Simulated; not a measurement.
# A run on NiO₂ that went wrong

Someone meant to compute NiO₂ with r2SCAN, plane waves and PAW and wrote this input. Its settings were carried over from an input for a code that works in rydberg.

```yaml
crystal:
  lattice:
    - [2.4377, -1.40705, 0.0]
    - [2.4377, 1.40705, 0.0]
    - [-1.60732, 0.0, 4.52531]
  atoms:
    - { symbol: Ni, position: [0.0, 0.0, 0.0] }
    - { symbol: O, position: [0.738, 0.738, 0.231] }
    - { symbol: O, position: [0.262, 0.262, 0.769] }
basis:
  ecutwfc: 40
kpoints:
  mp_grid: { grid: [12, 12, 6] }
hamiltonian:
  xc: r2scan
scf:
  occupations: { method: gaussian, width: 0.02 }
  max_iter: 93
output:
  forces: true
  stress: true
  eigenvalues: true
```

Command:

```bash
dft run input.yaml --threads 1 --pin off --max-ram 2560MiB --backend cpu --events-out ev --progress --plain --runs-dir out
```

The program printed:

```text
Error: inconsistent input (basis.ecutwfc, kpoints): the smallest per-k basis holds n_pw = 14 plane waves (k-point 30, counted from 0 among those solved) but the deck needs at least 16 band(s) per channel, and no run solves more bands than the smallest per-k basis has plane waves; raise basis.ecutwfc until the smallest per-k basis, which caps the automatic band count, holds at least 16 plane waves
```

Question: What is wrong, and how is it cured?

Answer: The fault is a cutoff meant in rydberg typed as eV. A bare number is read in eV; 1 Ry is 13.606 eV. The cure is a cutoff in eV, here the recommended one.

Mended input, as a difference (which also takes the iteration limit of the reference run):

```diff
 basis:
-  ecutwfc: 40
+  ecutwfc: 500
 scf:
-  max_iter: 93
```

Result of the mended run: a largest force of 2.226 eV/Å, a pressure of -18.41 GPa.

Time of the mended run: 43 s on 1 thread of Intel(R) Xeon(R) Processor @ 2.50GHz (Skylake/Cascade Lake), on a shared host, peak memory 0.53 GiB.